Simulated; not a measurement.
## AlGaAs2 (R3m): G0W0 against its settings

A 4-atom cell of AlGaAs2 (R3m) from a materials database, relaxed with r2SCAN; one-shot G0W0 without spin-orbit coupling. No spin polarisation and no zero-point or thermal motion.

```cif
data_structure
_symmetry_space_group_name_H-M 'P 1'
_symmetry_Int_Tables_number 1
_cell_length_a 6.9441
_cell_length_b 6.9441
_cell_length_c 6.9441
_cell_angle_alpha 33.591
_cell_angle_beta 33.591
_cell_angle_gamma 33.591
_cell_volume 91.30
loop_
_atom_site_label
_atom_site_type_symbol
_atom_site_fract_x
_atom_site_fract_y
_atom_site_fract_z
_atom_site_occupancy
Al1 Al 0.99967 0.99967 0.99967 1
Ga1 Ga 0.50019 0.50019 0.50019 1
As1 As 0.12486 0.12486 0.12486 1
As2 As 0.62528 0.62528 0.62528 1
```

Gaps are read over the mesh points alone. G0W0 here is at a finite number of bands, screening cutoff and k mesh, not at the basis limit.
```csv
start,potentials,frequency model,mesh,empty bands,screening cutoff (eV),Kohn-Sham gap (eV),G0W0 gap (eV),rough cost
r2SCAN,PAW,contour deformation,4×4×4,148,80,1.34,1.96,6 core-minutes
r2SCAN,PAW,contour deformation,4×4×4,343,140,1.34,1.92,22 core-minutes
HSE06,PAW,contour deformation,4×4×4,343,140,1.74,2.08,29 core-minutes
LDA,PAW,contour deformation,4×4×4,343,140,0.67,1.55,20 core-minutes
```

Over the mesh points the r2SCAN gap of 1.34 eV becomes a quasiparticle gap of 1.92 eV (direct at Γ), a change of +0.58 eV. Renormalisation factors Z lie between 0.76 and 0.79.

Raising bands and cutoff together moves the gap by -0.04 eV (80 to 140 eV); the last step is still large, so the basis limit isn't reached. Starting from HSE06 (1.74 eV against r2SCAN's 1.34 eV) gives 2.08 eV, +0.16 eV from G0W0@r2SCAN at the same screening cutoff. Starting from LDA (0.67 eV against r2SCAN's 1.34 eV) gives 1.55 eV, -0.37 eV from G0W0@r2SCAN at the same screening cutoff. r2SCAN runs take a wave cutoff of 500 eV.

With a shallow d shell on the cation, G0W0 converges slowly in bands and cutoff, so these values are in doubt.

Hardware for the timed runs behind this: 2 threads of Arm Neoverse V1. The hosts were shared, and the program was a development build.
